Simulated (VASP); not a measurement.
A run of VASP 6.6.1:

File INCAR:

```
PREC = Accurate
ENCUT = 520
EDIFF = 1E-7
ISMEAR = -1
SIGMA = 0.05
LREAL = F
LASPH = T
NELM = 100
ALGO = Normal
ISIF = 2
LWAVE = F
LCHARG = F
GGA = PE
NBANDS = 16
```

Contents of KPOINTS:

```
Automatic mesh
0
Gamma
  10 10 10
```

POSCAR

```
NbC
1.0
    0.0000000000      2.2345500000      2.2345500000
    2.2345500000      0.0000000000      2.2345500000
    2.2345500000      2.2345500000      0.0000000000
Nb C
1 1
Direct
   -0.0042610000      0.0003310000      0.0077600000
    0.5091750000      0.5164590000      0.4878700000
```

Potentials or basis: VASP PAW PBE potentials, release 64 (Nb_sv, C).

Launch:

```console
$ cat potpaw_PBE.64/Nb_sv/POTCAR potpaw_PBE.64/C/POTCAR > POTCAR
$ mpirun -np 1 vasp_std > vasp.out
```

Hardware: 1 thread of Intel(R) Xeon(R) Platinum 8488C (Sapphire Rapids), on a shared host.

**Question.** How long does it take, and how much memory?

**Answer.** It took 100 s on 1 thread of Intel(R) Xeon(R) Platinum 8488C (Sapphire Rapids), with other jobs on the host, peak memory 0.27 GiB. Counts: scf iterations 14, k points 504.
